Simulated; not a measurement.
The system is TiAu.

```xyz
2
Lattice="3.2540 0.0000 0.0000 0.0000 3.2540 0.0000 0.0000 0.0000 3.2540" Properties=species:S:1:pos:R:3 pbc="T T T"
Au    0.0000    0.0000    0.0000
Ti    1.6270    1.6270    1.6270
```

Measurements of this composition are mostly on another form, of space group No. 51.

```yaml
Program: an electronic-structure code
Task: single point
Functional: PBEsol
Potentials_or_basis: all-electron LAPW, scalar-relativistic
Cutoff: 244 eV (chosen from the basis error)
Basis_error_allowed: 0.001 eV/atom
k_mesh: 8 × 8 × 8
Occupations: fermi-dirac, width 0.05 eV
Spin: no spin polarisation
```

On this cell: pressure -5.0 GPa; largest force zero by symmetry; band gap on the k mesh none (metal or under the smearing width).

The same run follows on a disturbed copy (atoms moved at random, drawn with an rms of 0.05 Å):

```
Au Ti
1.0
     3.25400    0.00000    0.00000
     0.00000    3.25400    0.00000
     0.00000    0.00000    3.25400
Au Ti
1 1
Cartesian
  0.0138 -0.0448 0.0241
  1.6522 1.6364 1.6327
```

Problem. What does the disturbed cell give?

Solution. The energy (extrapolated to zero smearing) moves by +2.0 meV/atom; pressure -4.9 GPa; largest force 0.136 eV/Å; band gap on the k mesh none (metal or under the smearing width).

Forces in eV/Å, atoms in the order of the input:
```
Au   0.027  0.126 -0.044
Ti  -0.027 -0.126  0.044
```

Stress tensor (GPa, compression positive):
```
-4.86  0.03 -0.01
 0.03 -4.87 -0.05
-0.01 -0.05 -4.86
```

Cost: of two timed runs behind this (PBEsol single point; inputs of 2 atoms), the shorter took 12 s of wall time and the longer 2.3 min, on one thread of Arm Neoverse V2. Launch command: `dft run input.yaml --threads 1 --pin off --max-ram 3072MiB --backend cpu --events-out ev --progress --plain --runs-dir out`. The hosts were shared, so the times are rough. The program was a development build.
